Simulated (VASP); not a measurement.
Here is a VASP 6.6.1 calculation.

File INCAR:

```
  ALGO = Fast
  EDIFF = 1E-7
  ENCUT = 520
  GGA = PE
  ISIF = 2
  ISMEAR = 0
  LASPH = True
  LCHARG = True
  LELF = True
  LREAL = False
  LVHAR = True
  LWAVE = False
  NBANDS = 14
  NELM = 100
  PREC = Accurate
  SIGMA = 0.1
```

KPOINTS

```
k-points
0
Gamma
  12 12 12
```

POSCAR

```
MgAu
1.0
    3.4059944407      0.0000000000      0.0000000000
    0.0000000000      3.4059944407      0.0000000000
    0.0000000000      0.0000000000      3.4059944407
Mg Au
1 1
Direct
    0.5000000000      0.5000000000      0.5000000000
    0.0000000000      0.0000000000      0.0000000000
```

Potentials or basis: VASP PAW PBE potentials, release 64 (Mg, Au).

Command:

```bash
$ cat potpaw_PBE.64/Mg/POTCAR potpaw_PBE.64/Au/POTCAR > POTCAR
$ mpirun -np 1 vasp_std > vasp.out
```

What does it give for the pressure?

-6.1 GPa.

Estimate the band gap on the k mesh.

none (metal or under the smearing width).

The run has no spin-orbit coupling, so splittings on Au are missing.

Cost: the PBE single point behind this (2 atoms in its input) took 21 s (wall time) on one MPI rank of Intel Xeon 6975P-C (Granite Rapids). The host was shared, so the time is rough.
